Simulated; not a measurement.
Input and command of a calculation (plane waves; scalar-relativistic PAW potentials unless the input names others):

```yaml
crystal:
  lattice:
    - [2.7525584901, 2.7525584901, 0.0]
    - [-2.7525584901, 2.7525584901, 0.0]
    - [0.0583905832, 0.0583905832, 5.5051169803]
  atoms:
    - { symbol: Ga, position: [0.0, 0.0, 0.0], spin: 2.0 }
    - { symbol: Ga, position: [0.5, 0.5, 0.5] }
    - { symbol: P, position: [0.5, 0.0, 0.75] }
    - { symbol: P, position: [0.0, 0.5, 0.25] }
basis:
  ecutwfc: 420
kpoints:
  mp_grid: { grid: [8, 8, 6] }
hamiltonian:
  xc: pbe
scf:
  occupations: { method: gaussian, width: 0.02 }
  max_iter: 50
output:
  forces: true
  eigenvalues: true
  stress: true
relax:
  adjacent_minimum: "off"
  f_tol: 0.008
  max_steps: 40
```

```bash
dft run input.yaml --threads 1 --pin off --max-ram 2560MiB --backend cpu --events-out ev --progress --plain --runs-dir out
```

Task: What is wrong with this input?

Result: The program refuses it, because of a moment without spin polarisation (crystal.atoms[0].spin: not typed → 2.0). Without that key it is accepted.

Abridged log:
```
Error: inconsistent input (magnetization.spin_polarized): false but per-atom `spin:`, `per_species`, `initial_magnetization`, `magnetic_field`, or `spin_locking` is set
```